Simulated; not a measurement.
# A run on Al₂Cu that went wrong

Someone meant to compute Al₂Cu with PBEsol, plane waves and PAW and wrote this input.

```yaml
crystal:
  lattice:
    - [4.105182, 0.0, 0.0]
    - [0.0, 4.105182, 0.0]
    - [0.0, 0.0, 2.891313]
  atoms:
    - { symbol: Al, position: [0.0, 0.0, 0.0] }
    - { symbol: Al, position: [0.0, 0.5, 0.5] }
    - { symbol: Cu, position: [0.5, 0.0, 0.5] }
basis:
  ecutwfc: 420
kpoints:
  mp_grid: { grid: [10, 10, 14] }
hamiltonian:
  xc: pbesol
scf:
  occupations: { method: gaussian, width: 0.1 }
  max_iter: 78
output:
  forces: true
  stress: true
  eigenvalues: true
```

Command:

```bash
dft run input.yaml --threads 1 --pin off --max-ram 2560MiB --backend cpu --events-out ev --progress --plain --runs-dir out
```

The program printed (HF is the Harris–Foulkes energy, dr2 the density residual in eV):

```text
Pseudopotential: Cu, paw, valence charge 19, recommended cutoff 420 eV (normal)
Crystal: 3 atoms, lattice volume = 48.726 Å³
Basis set: ecut = 420 eV, 945 PW (Γ), exchange–correlation on 60×60×40 points (8 copies of the dense FFT grid, shifted against one another)
Bands: 17, of which v1, the nominal top of the filled ones, is band 13 counted from 1 (12 counted from 0)
Symmetry: 8 space group operations
Space group: Pmmm (ITA 47), of the structure as read, at distance tolerance 3.7e-5 Å
k-points: 288 of 1400
PAW frozen core: Al, regenerated for the run's functional, and the local potential with it (the file was generated under x = pbe(κ = 0.804, μ = 0.2195), c = pbe(β = 0.0667))
PAW frozen core: Cu, regenerated for the run's functional, and the local potential with it (the file was generated under x = pbe(κ = 0.804, μ = 0.2195), c = pbe(β = 0.0667))
Initial density: superposition of atomic densities, corrected by the library's trained network
SCF iter   1: HF=-7637.037044 eV  Δρ=5.60e-3  dr2=7.83e-3
SCF iter   2: HF=-7637.035110 eV  Δρ=1.18e-3  dr2=1.17e-3
SCF iter   3: HF=-7637.035002 eV  Δρ=8.21e-4  dr2=5.05e-4
SCF iter   4: HF=-7637.034921 eV  Δρ=1.60e-4  dr2=3.19e-5
SCF iter   5: HF=-7637.034934 eV  Δρ=4.62e-5  dr2=2.03e-6
SCF iter   6: HF=-7637.034934 eV  Δρ=1.65e-5  dr2=1.92e-7
SCF iter   7: F=-7637.034934 eV  HF=-7637.034934 eV  Δρ=6.89e-6  dr2=3.00e-8
SCF 1 converged in 7 iterations: F = -7637.034934 eV  dr2 = 3.00e-8
SCF converged after 7 iterations
Free energy (F): -7637.034934 eV
E sigma→0 (E₀):  -7637.031638 eV
Entropy (-TS):   -0.006592 eV (-2.197 meV/atom)
Fermi energy:    8.886134 eV
--- Forces (eV/Å), atoms counted from 1 ---
  atom   1  Al    -0.00000000     0.00000000     0.00000000
  atom   2  Al    -0.00000000     0.00000000     0.00000000
  atom   3  Cu    -0.00000000     0.00000000     0.00000000
--- Stress (GPa, compression-positive) ---
       -5.676060       0.000000       0.000000
        0.000000      13.164031       0.000000
        0.000000       0.000000       4.575964
  P = ⅓ Tr σ = 4.0213 GPa (40.213 kbar)
```

**Question.** Which fault does the input hold?
A. A charge on a gapped cell under fixed occupations
B. An unconverged density accepted at the iteration limit
C. Spin-orbit coupling without non-collinear spin
D. Two atoms' positions swapped
E. A relaxation cut at too few steps

**Answer.** D. Two unlike atoms sit on each other's sites. The cure is the atoms on their own sites.

The change to the input (which also takes the iteration limit of the reference run):

```diff
 crystal:
   atoms:
-    - { symbol: Al, position: [0.0, 0.0, 0.0] }
+    - { symbol: Al, position: [0.5, 0.0, 0.5] }
-    - { symbol: Cu, position: [0.5, 0.0, 0.5] }
+    - { symbol: Cu, position: [0.0, 0.0, 0.0] }
 scf:
-  max_iter: 78
```

Result of the mended run: a pressure of -2.40 GPa, no gap. The faulty run's energy lay 304 meV per atom higher.

The mended run took 12 s on 1 thread of Intel(R) Xeon(R) Platinum 8259CL CPU @ 2.50GHz (Skylake/Cascade Lake), with other jobs on the host, peak memory 0.47 GiB.